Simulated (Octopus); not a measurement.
# SnS (Fm-3m) in Octopus: reference runs

Reference runs on SnS: the cell as given, then over a range of volumes.

Everything below comes from runs of Octopus 16.4. Logs are shortened: lines on timing, memory, paths and dates and some standing lists are left out, and cuts for length are marked.

## (1) Starting point

It takes space group Fm-3m (No. 225, cubic). The conventional cell has a = 5.800 Å, b = 5.800 Å, c = 5.800 Å, α = 90.00°, β = 90.00°, γ = 90.00°. Sn (site symmetry m-3m) is surrounded by 6 S at 2.90 Å. S (site symmetry m-3m) has 6 Sn at 2.90 Å as nearest neighbours.

Measurements of this composition are mostly on another form, of space group No. 62.

## (2) Equation of state, PBEsol, 24.39 Å³/atom

inp reads:

```
CalculationMode = gs
UnitsOutput = eV_Angstrom
PeriodicDimensions = 3
ExperimentalFeatures = yes
PseudopotentialSet = pseudodojo_pbesol
%LatticeParameters
 1*angstrom | 1*angstrom | 1*angstrom
%
%LatticeVectors
 0 | 2.9 | 2.9
 2.9 | 0 | 2.9
 2.9 | 2.9 | 0
%
%ReducedCoordinates
 "Sn" | 0.5 | 0.5 | 0.5
 "S" | 0 | 0 | 0
%
%Spacing
 0.14142136*angstrom | 0.14142136*angstrom | 0.14142136*angstrom
%
DerivativesOrder = 8
%KPointsGrid
 8 | 8 | 8
%
KPointsUseSymmetries = yes
XCFunctional = gga_x_pbe_sol + gga_c_pbe_sol
SmearingFunction = fermi_dirac
Smearing = 0.05*eV
ExtraStates = 6
Eigensolver = chebyshev_filter
ConvRelDens = 3e-7
MaximumIter = 120
%Output
 density | cube
 elf | cube
 potential | cube
%
```

Potentials or basis: pseudodojo_pbesol (PseudoDojo 0.4, PBEsol).

The run is started by

```bash
> OMP_NUM_THREADS=1 octopus > out.log
```

out.log:

```text
Running octopus

Version                : 16.4
Optional libraries     :

************************** Calculation Mode **************************
Input: [CalculationMode = gs]
**********************************************************************

Input: [SpinComponents = unpolarized]

******************************* Space ********************************
Octopus will run in 3 dimension(s).
Octopus will treat the system as periodic in 3 dimension(s).
**********************************************************************

Input: [AllElectronType = no]
Input: [PseudopotentialSet = pseudodojo_pbesol]
Reading Coordinates from ReducedCoordinates block

****************************** Species *******************************
  Species 'Sn'
    type             : pseudopotential
    file             : 'Sn.upf'
    file format      : UPF2
    valence charge   : 14.0
    atomic number    :  50
    form on file     : kleinman-bylander
    lmax             : 2
    llocal           : -1
    projectors per l : 2
    total projectors : 6
    application form : kleinman-bylander
    orbitals         :  9
    bound orbitals   :  9

  Species 'S'
    type             : pseudopotential
    file             : 'S.upf'
    file format      : UPF2
    valence charge   : 6.0
    atomic number    :  16
    form on file     : kleinman-bylander
    lmax             : 2
    llocal           : -1
    projectors per l : 2
    total projectors : 6
    application form : kleinman-bylander
    orbitals         :  4
    bound orbitals   :  4

**********************************************************************

***************************** Symmetries *****************************
Space group No.  225
International: Fm-3m
Schoenflies: Oh^5
Info: The system has    48 symmorphic symmetries that can be used.
  Index                Rotation matrix                      Fractional translations
    1 :     1   0   0     0   1   0     0   0   1      0.000000    0.000000    0.000000
    2 :    -1   0   0     0  -1   0     0   0  -1      0.000000    0.000000    0.000000
    3 :     1   0  -1     1   0   0     1  -1   0      0.000000    0.000000    0.000000
    4 :    -1   0   1    -1   0   0    -1   1   0      0.000000    0.000000    0.000000
    5 :     0   1  -1     1   0  -1     0   0  -1      0.000000    0.000000    0.000000
    6 :     0  -1   1    -1   0   1     0   0   1      0.000000    0.000000    0.000000
[... 40 lines left out ...]
   47 :     0   1  -1    -1   1   0     0   1   0      0.000000    0.000000    0.000000
   48 :     0  -1   1     1  -1   0     0  -1   0      0.000000    0.000000    0.000000
Info: The system also has     0 nonsymmorphic symmetries (not used for electrons).
**********************************************************************

Input: [CurvMethod = curv_affine]
Input: [DerivativesStencil = stencil_stargeneral]

****************************** Lattice *******************************
  Lattice Vectors [A]
    0.000000    2.900000    2.900000
    2.900000    0.000000    2.900000
    2.900000    2.900000    0.000000
  Cell volume =            48.7780 [A^3]
  Reciprocal-Lattice Vectors [A^-1]
   -1.083308    1.083308    1.083308
    1.083308   -1.083308    1.083308
    1.083308    1.083308   -1.083308
  Cell angles [degree]
    alpha =   60.000
    beta  =   60.000
    gamma =   60.000
**********************************************************************

Checking if the generated full k-point grid is symmetric

    29 k-points generated from parameters :
[... 127 lines left out ...]
Info: Mixing uses    4 steps and restarts after   20 steps.
Input: [LCAOStart = lcao_states]
Input: [LCAOScaleFactor = 1.000]
Input: [LCAOMaximumOrbitalRadius = 10.58 A]

** Warning:
**   Cannot do LCAO for all states because there are not enough atomic orbitals.
**   Required: 16. Available: 13. 3 orbitals will be randomized.

Info: Unnormalized total charge =     19.993926
Info: Renormalized total charge =     20.000000

** Warning:
**   Symmetrization discrepancy ratio (scalar) =  1.08547E-04

Info: Setting up Hamiltonian.
Info: Performing initial LCAO calculation with     13 orbitals.
Info: Getting Hamiltonian matrix elements.

Eigenvalues [eV]
 #st  Spin   Eigenvalue      Occupation
#k =       1, k = (  0.000000,  0.000000,  0.000000)
   1   --   -16.198948       2.000000
   2   --   -16.198948       2.000000
   3   --   -16.178566       2.000000
   4   --   -16.178566       2.000000
   5   --   -16.178454       2.000000
   6   --    -9.958645       2.000000
   7   --    -0.181380       2.000000
   8   --     1.490570       2.000000
   9   --     1.490570       2.000000
  10   --     1.490704       2.000000
  11   --     9.798891       2.000000
  12   --     9.798891       2.000000
  13   --     9.799902       2.000000
#k =       2, k = (  0.125000,  0.000000,  0.000000)
   1   --   -15.885232       2.000000
   2   --   -15.884846       2.000000
   3   --   -15.515488       2.000000
   4   --   -15.515207       2.000000
   5   --   -15.378867       2.000000
   6   --    -9.820970       2.000000
   7   --    -0.843379       2.000000
   8   --     1.692890       2.000000
   9   --     1.693007       2.000000
  10   --     2.598065       2.000000
  11   --    10.013916       1.999973
  12   --    10.014811       1.999972
  13   --    10.062846       1.999927
[... 27 further k-points ...]
Fermi energy =    10.573683 eV
Generating random wavefunctions for states       14 and above
Orthogonalizing wavefunctions.
Info: Ground-state restart information will be written to 'restart/gs'.
Info: SCF using complex wavefunctions.
Info: Starting SCF iteration.

** Warning:
**   Symmetrization discrepancy ratio (scalar) =  1.07935E-02

*********************** SCF CYCLE ITER #    1 ************************
 etot  = -2.43444200E+03 abs_ev   =  9.72E+01 rel_ev   =  5.48E-01
 ediff =        8.95E+01 abs_dens =  1.19E+00 rel_dens =  5.96E-02
Matrix vector products: 725
Converged eigenvectors: 0

#  State  KPoint  Eigenvalue [eV]  Occupation    Error
      1      29      -16.258950    2.000000   ( 8.3E-04)
      1      26      -16.252292    2.000000   ( 5.6E-04)
      1      28      -16.251659    2.000000   ( 7.5E-04)
      1      24      -16.248498    2.000000   ( 4.2E-04)
      1      25      -16.244783    2.000000   ( 4.9E-04)
      1      27      -16.242714    2.000000   ( 6.4E-04)
      1      21      -16.242285    2.000000   ( 3.7E-04)
      1      23      -16.241538    2.000000   ( 5.0E-04)
[... 23 lines left out ...]
     16      20       16.922078    0.000000   ( 1.3E-01)
     16      27       17.174334    0.000000   ( 1.4E-01)
     16      26       17.378524    0.000000   ( 9.3E-02)
     16      28       17.701226    0.000000   ( 1.4E-01)
     16      17       17.750368    0.000000   ( 1.6E-01)
     16      23       18.054460    0.000000   ( 1.4E-01)
     16      19       18.455533    0.000000   ( 1.6E-01)
     16      29       18.549965    0.000000   ( 5.6E-02)

Density of states:

%---------------------------------------------------------------------
%---------------------------------------------------------------------
%---------------------------------------------------------------------
%---------------------------------------------------------------------
%---------------------------------------------------------------------
%---------------------------------------------------------------------
%---------------------------------------------------------------------
%---------------------------------------------------------------------
%---------------------------------------------------------------------
%-------------%%----------%%----%%%%---%----%-%%-%%%---------%-%%%----
                                          ^

Fermi energy =     4.841088 eV

**********************************************************************

*********************** SCF CYCLE ITER #    2 ************************
 etot  = -2.43850847E+03 abs_ev   =  1.81E+00 rel_ev   =  1.01E-02
 ediff =        1.49E-01 abs_dens =  5.09E-01 rel_dens =  2.54E-02
Matrix vector products: 725
Converged eigenvectors: 0
[... 127 lines left out ...]
*********************** SCF CYCLE ITER #   13 ************************
 etot  = -2.44031892E+03 abs_ev   =  1.37E-05 rel_ev   =  7.59E-08
 ediff =        1.45E-06 abs_dens =  1.28E-06 rel_dens =  6.41E-08
Matrix vector products: 725
Converged eigenvectors: 230

#  State  KPoint  Eigenvalue [eV]  Occupation    Error
      1      29      -16.928872    2.000000   ( 1.6E-08)
      1      26      -16.923857    2.000000   ( 1.9E-08)
      1      28      -16.923140    2.000000   ( 1.9E-08)
      1      24      -16.921156    2.000000   ( 1.8E-08)
      1      25      -16.918737    2.000000   ( 1.9E-08)
      1      21      -16.916390    2.000000   ( 1.8E-08)
      1      27      -16.915970    2.000000   ( 1.7E-08)
      1      23      -16.915737    2.000000   ( 1.9E-08)
[... 23 lines left out ...]
     16      17       15.536210    0.000000   ( 2.8E-02)
     16      19       15.654938    0.000000   ( 1.2E-02)
     16      28       15.685711    0.000000   ( 2.6E-02)
     16      27       16.095769    0.000000   ( 3.2E-02)
     16      26       16.175971    0.000000   ( 9.3E-03)
     16      23       16.278958    0.000000   ( 3.2E-02)
     16      24       16.508416    0.000000   ( 3.0E-03)
     16      29       16.999206    0.000000   ( 9.7E-03)

Density of states:

%---------------------------------------------------------------------
%---------------------------------------------------------------------
%---------------------------------------------------------------------
%---------------------------------------------------------------------
%---------------------------------------------------------------------
%---------------------------------------------------------------------
%---------------------------------------------------------------------
%---------------------------------------------------------------------
%---------------------------------------------------------------------
%-----------------%---------%%-----%%%%%--%----%%-%%%%%--%-%--%%%%%---
                                            ^

Fermi energy =     4.860536 eV

**********************************************************************

Info: SCF converged in   13 iterations

** Warning:
**   Some of the states are not fully converged!

Info: Number of matrix-vector products:       9425
Info: Writing output to static/

Info: Finished writing information to 'restart/gs'.

Octopus emitted 18 warnings.
```

Run time: 2.9 min. Hardware: 1 thread of Intel Xeon Platinum 8488C (Sapphire Rapids), shared host; peak memory 0.7 GiB.

What came out:

- Free energy: -2440.3190 eV
- Band gap on the k mesh: 0.66 eV, indirect (least direct gap 0.71 eV)

Caveat: spin-orbit coupling is left out, which moves the levels of the heavy elements.

[end of part 1 of 2]
